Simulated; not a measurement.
# Debugging a calculation of TiPt

Someone meant to compute TiPt with PBE, plane waves and PAW and wrote this input.

```yaml
crystal:
  lattice:
    - [6.0320081939, 0.0, 0.0]
    - [0.0, 6.0320081939, 0.0]
    - [0.0, 0.0, 6.0320081939]
  atoms:
    - { symbol: Ti, position: [0.5, 0.5, 0.5] }
    - { symbol: Pt, position: [0.0, 0.0, 0.0] }
basis:
  ecutwfc: 420
kpoints:
  mp_grid: { grid: [4, 4, 4] }
hamiltonian:
  xc: pbe
scf:
  occupations: { method: gaussian, width: 0.1 }
output:
  forces: true
  stress: true
  eigenvalues: true
```

From the log (HF is the Harris–Foulkes energy, dr2 the density residual in eV):

```text
band count auto-derived: 21, from the close of a first SCF at 19 (N_el = 30.0; filled up to band 15; 19 by the electrons, moments and atoms)
Pseudopotential: Ti, paw, valence charge 12, recommended cutoff 420 eV (normal)
Pseudopotential: Pt, paw, valence charge 18, recommended cutoff 420 eV (normal)
Crystal: 2 atoms, lattice volume = 219.475 Å³
Basis set: ecut = 420 eV, 4337 PW (Γ), exchange–correlation on 90×90×90 points (8 copies of the dense FFT grid, shifted against one another)
Bands: 19, of which v1, the nominal top of the filled ones, is band 15 counted from 1 (14 counted from 0)
Symmetry: 48 space group operations
Space group: Pm-3m (ITA 221), of the structure as read, at distance tolerance 6.0e-5 Å
k-points: 10 of 64
Initial density: superposition of atomic densities, corrected by the library's trained network
SCF iter   1: HF=-15011.924978 eV  Δρ=3.44e-2  dr2=9.90e0
SCF iter   2: HF=-15015.808181 eV  Δρ=3.13e-1  dr2=6.68e2  recentre
SCF iter   3: HF=-15011.879138 eV  Δρ=3.40e-2  dr2=9.19e0
SCF iter   4: HF=-15011.779517 eV  Δρ=3.13e-2  dr2=7.81e0
   ...
SCF iter  20: HF=-15011.598343 eV  Δρ=1.01e-4  dr2=6.42e-5
SCF iter  21: HF=-15011.598307 eV  Δρ=1.68e-5  dr2=1.11e-6
SCF iter  22: F=-15011.598307 eV  HF=-15011.598307 eV  Δρ=3.47e-6  dr2=2.68e-8
SCF 1, on 19 bands, converged in 22 iterations: F = -15011.598307 eV; the run's SCF on all bands comes behind
The result of the SCF on 19 bands, without a stress, told ahead of the SCF on all bands, whose result is the run's:
SCF converged after 22 iterations
Free energy (F): -15011.598307 eV
E sigma→0 (E₀):  -15011.520259 eV
Entropy (-TS):   -0.156096 eV (-78.048 meV/atom)
Fermi energy:    -1.001416 eV
--- Forces (eV/Å), atoms counted from 1 ---
  atom   1  Ti     0.00000000    -0.00000000    -0.00000000
  atom   2  Pt    -0.00000000     0.00000000    -0.00000000
```

**Question.** The run converged, but its numbers aren't those of the intended crystal and state. Why?

**Answer.** The fault is lattice vectors in bohr read as angstrom. Every length is 1.89 times too long, so the atoms are nearly free. The cure is the vectors in angstrom.

Fix (which also takes the mesh of the reference run):

```diff
 crystal:
   lattice:
-    - [6.0320081939, 0.0, 0.0]
-    - [0.0, 6.0320081939, 0.0]
-    - [0.0, 0.0, 6.0320081939]
+    - [3.192, 0.0, 0.0]
+    - [0.0, 3.192, 0.0]
+    - [0.0, 0.0, 3.192]
 kpoints:
-  mp_grid: { grid: [4, 4, 4] }
+  mp_grid: { grid: [14, 14, 14] }
```

With the mended input the run converges and gives a pressure of -2.13 GPa, no gap. The faulty run's energy lay 6.36 eV per atom higher.

Timing: of two timed runs behind this (PBE single point; inputs of 2 atoms), the shorter took 1.9 s of wall time and the longer 3.7 s, on 2 threads (processor not recorded). The program was a development build.
